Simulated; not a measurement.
Rough cost of magnetic runs on GdCd (Pm-3m), 2 threads of Intel(R) Xeon(R) Platinum 8488C (Sapphire Rapids), on a shared host.

```xyz
2
Lattice="3.7596 0.0000 0.0000 0.0000 3.7596 0.0000 0.0000 0.0000 3.7596" Properties=species:S:1:pos:R:3 pbc="T T T"
Gd    1.8798    1.8798    1.8798
Cd    0.0000    0.0000    0.0000
```

```json
{"run": "LAPW: spiral at 0.5 of the way from Γ to R", "functional, mesh": "PBE, 8×8×8", "k points solved": "65", "bands": "68", "iterations": "20", "wall time (s)": "170", "peak memory (GiB)": "1"}
{"run": "PAW: spiral at q = 0", "functional, mesh": "PBE, 8×8×8", "k points solved": "35", "bands": "46", "iterations": "23", "wall time (s)": "22", "peak memory (GiB)": "0.55"}
{"run": "PAW: spiral at 0.5 of the way from Γ to R", "functional, mesh": "PBE, 8×8×8", "k points solved": "65", "bands": "46", "iterations": "21", "wall time (s)": "37", "peak memory (GiB)": "0.65"}
{"run": "PAW: spiral at 0.25 of the way from Γ to R", "functional, mesh": "PBE, 8×8×8", "k points solved": "60", "bands": "46", "iterations": "23", "wall time (s)": "41", "peak memory (GiB)": "0.63"}
{"run": "PAW: spiral at 1 of the way from Γ to R", "functional, mesh": "PBE, 8×8×8", "k points solved": "65", "bands": "46", "iterations": "19", "wall time (s)": "39", "peak memory (GiB)": "0.67"}
{"run": "LAPW: spiral at q = 0", "functional, mesh": "PBE, 8×8×8", "k points solved": "35", "bands": "68", "iterations": "16", "wall time (s)": "64", "peak memory (GiB)": "0.8"}
{"run": "PAW: spiral at 0.75 of the way from Γ to R", "functional, mesh": "PBE, 8×8×8", "k points solved": "60", "bands": "46", "iterations": "26", "wall time (s)": "42", "peak memory (GiB)": "0.65"}
{"run": "AE-PAW: exchange couplings and spin waves by the force theorem", "functional, mesh": "PBE, 8×8×8", "k points solved": "35", "bands": "28", "iterations": "9", "wall time (s)": "50", "peak memory (GiB)": "1.3"}
{"run": "LAPW: spiral at 0.25 of the way from Γ to R", "functional, mesh": "PBE, 8×8×8", "k points solved": "60", "bands": "68", "iterations": "19", "wall time (s)": "150", "peak memory (GiB)": "1"}
```

**Question.** Roughly how much dearer is an iteration by LAPW than by PAW among the runs with the first row's mesh and spin treatment (non-collinear)?

**Answer.** About 5 times (medians of wall time over iterations; times from a shared host are rough).

Runs with the default search for lower states can spend part of their time in further cycles.
